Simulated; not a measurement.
Space group R-3m:H (No. 166). a = 4.717 Å, b = 4.717 Å, c = 19.779 Å, α = 90.00°, β = 90.00°, γ = 120.00°
```tsv
atom	site	symmetry	x	y	z
Li	3b	-3m	0.6667	0.3333	0.8333
Li	6c	3m	0.6667	0.3333	0.9789
Li	6c	3m	0.3333	0.6667	0.8808
Sn	6c	3m	0.0000	0.0000	0.9262
```

Equation of state of this Li$_{5}$Sn$_{2}$ structure (not necessarily the ground state), with shape and atoms relaxed at each volume where symmetry leaves them free. It has no gap at any of these volumes. These are results of an electronic-structure code, DFT PBE, scalar-relativistic, plane waves, PAW, not measurements.

Cutoff 420 eV; k points 12×12×12 on the computed 7-atom cell (Γ-centred); Gaussian smearing, width 0.10 eV; no spin polarisation.

```tsv
V (Å³/atom)	E − E(largest V) (meV/atom)	P (GPa)
15.973	15.68	4.91
16.518	1.63	3.39
17.062	-7.62	2.09
17.607	-12.75	0.97
18.151	-14.35	0.01
18.696	-12.90	-0.82
19.240	-8.84	-1.54
19.967	0.00	-2.33
```

Question: Fit a third-order Birch–Murnaghan equation, E = E0 + (9V0B0/16)·[(x − 1)³B0' + (x − 1)²(6 − 4x)] with x = (V0/V)^(2/3), to E(V).

Answer: V0 = 18.15 Å³/atom, B0 = 30 GPa, B0' = 4.0.

The cell was found by a structure search, and a cell as deposited in COD relaxes into it.

Run times: 4 of the runs behind this (PBE cell relaxation; inputs of 7 atoms) took 10 s to 2.9 min of wall time each, on one thread of Arm Neoverse V2. Launch command: `dft run input.yaml --threads 1 --pin off --max-ram 2560MiB --backend cpu --events-out ev --progress --plain --runs-dir out`. The hosts were shared with other jobs. The program was a development build.
